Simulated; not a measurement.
TiZn$_{3}$: what symmetry allows forces and stress to be

```
CELL_PARAMETERS angstrom
4.06196 0.00000 -0.23593
0.00000 3.94616 0.00000
-0.23593 0.00000 3.76732
ATOMIC_POSITIONS crystal
Ti 0.00000 0.00889 0.00000
Zn 0.00000 0.50122 0.50000
Zn 0.50000 0.98783 0.50000
Zn 0.50000 0.50205 0.00000
```

All numbers below come from DFT PBEsol, scalar-relativistic, plane waves, PAW.

Cutoff 420 eV; k points 10×10×10 on the computed 4-atom cell (Γ-centred); Gaussian smearing, width 0.10 eV; no spin polarisation.

This distorted cell has space group P2, with 2 operations.

**Question.** Without a calculation: in which directions can each atom feel a force?

**Answer.** A force must be left unchanged by every operation that keeps its atom in place, so it lies in the space that those operations leave fixed. Atoms that the group maps onto each other feel forces of one size.
```tsv
atom	site symmetry	operations at the site	equivalent to atom	allowed force (Cartesian)
Ti1	2	2	1	along (0.00, 1.00, 0.00)
Zn2	2	2	2	along (0.00, 1.00, 0.00)
Zn3	2	2	3	along (0.00, 1.00, 0.00)
Zn4	2	2	4	along (0.00, 1.00, 0.00)
```

That leaves 4 independent force components of 12, tied by 1 condition that the forces sum to zero, so 3 remain. A relaxation in this cell that keeps the symmetry moves the atoms in these directions alone.

**Question.** And the stress tensor?

**Answer.** It must be invariant under the point group, which leaves 4 independent components: yz, xy vanish.

**Question.** Do the computed values obey this?

**Answer.** Yes. Forces (eV/Å):
```
Ti1  0.000 -0.255  0.000
Zn2  0.000  0.089  0.000
Zn3  0.000  0.193  0.000
Zn4  0.000 -0.027  0.000
```

Stress (GPa, compression positive, xx yy zz yz xz xy): -4.35 -4.46 -1.93 0.00 8.98 0.00. The program imposes the same operations on density, forces and stress, so this confirms the analysis and is no independent test of the calculation.

Run time: the PBEsol single point behind this (4 atoms in its input) took 79 s (wall time) on one thread (processor not recorded). The program was a development build.
